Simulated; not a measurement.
The system is Ti3Nb.

```
Nb Ti
1.0
     4.13343    0.00000    0.00000
     0.00000    4.13343    0.00000
     0.00000    0.00000    4.13343
Nb Ti
1 3
Direct
  0.00000 0.00000 0.00000
  0.50000 0.50000 0.00000
  0.50000 0.00000 0.50000
  0.00000 0.50000 0.50000
```

The cell comes from a database or a generator and needn't be the stable form of this composition.

Base run:

| Property | Result |
| --- | --- |
| Program | unnamed code |
| Functional | LDA |
| Potentials or basis | all-electron LAPW, scalar-relativistic |
| Cutoff | 200 eV |
| Density cutoff | 801 eV |
| Basis error allowed | 0.002 eV/atom |
| k mesh | 7 × 7 × 7 |
| Occupations | fermi-dirac, width 0.05 eV |
| Spin | no spin polarisation |

Its results: pressure -9.2 GPa.

Problem. The run is repeated on the same cell with these changes: functional from LDA to r2SCAN. What comes out?

Solution. Pressure -0.6 GPa.

Not every run made on this cell is shown here.

Wall time of the runs with 4 atoms in the input: LDA band structure, 11 s; r2SCAN band structure, 16 s. They ran on 2 threads of Intel Xeon Platinum 8488C (Sapphire Rapids). This isn't a like-for-like benchmark. The hosts were shared with other jobs. The program was a development build.
